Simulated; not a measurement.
## Tl2S under changes of volume

One of the cells (28.710 Å³/atom); the others are scaled copies at fixed shape and fractional positions:

```
CELL_PARAMETERS angstrom
4.05000 0.00000 0.00000
-2.02500 3.50740 0.00000
0.00000 0.00000 6.06333
ATOMIC_POSITIONS crystal
Tl 0.66667 0.33333 0.27420
Tl 0.33333 0.66667 0.72580
S 0.00000 0.00000 0.00000
```

The cell comes from a database or a generator and needn't be the stable form of this composition.

| Property | Result |
| --- | --- |
| Program | unnamed code |
| Functional | PBE |
| Potentials or basis | built-in PAW |
| Cutoff | 420 eV (not typed: the program's choice for these potentials) |
| k mesh | 8 × 8 × 5 |
| Occupations | fermi-dirac, width 0.05 eV |
| Spin | no spin polarisation |

| volume (Å³/atom) | energy over the lowest point (meV/atom) | pressure (GPa) | largest force (eV/Å) |
| --- | --- | --- | --- |
| 26.987 | 80.53 | 6.6 | 0.484 |
| 27.561 | 59.00 | 5.5 | 0.371 |
| 28.136 | 41.23 | 4.5 | 0.262 |
| 28.710 | ? | ? | ? |
| 29.284 | 15.12 | 2.8 | 0.061 |
| 29.858 | 6.28 | 2.1 | 0.026 |
| 30.432 | 0.00 | 1.4 | 0.106 |

Task: What does the run at 28.710 Å³/atom give?

Result: Energy over the lowest point 26.71 meV/atom; pressure 3.6 GPa; largest force 0.157 eV/Å.

Worked out: A Birch-Murnaghan fit of order 3 (a polynomial in V^(-2/3)) to the other rows has no minimum within the range. It gives 26.65 meV/atom at 28.710 Å³/atom, against the run's 26.71, and -dE/dV = 3.6 GPa, against 3.6.

Energies are extrapolated to zero smearing.

Time and hardware: 7 timed runs behind this (PBE single point; inputs of 3 atoms) needed 3.1 to 5 s of wall time each (median 3.4 s), on 2 threads of Arm Neoverse N1. Launch command: `dft run input.yaml --threads 2 --pin off --max-ram 5120MiB --backend cpu --events-out ev --progress --plain --runs-dir out`. The hosts were shared, so the times are rough. The program was a development build.
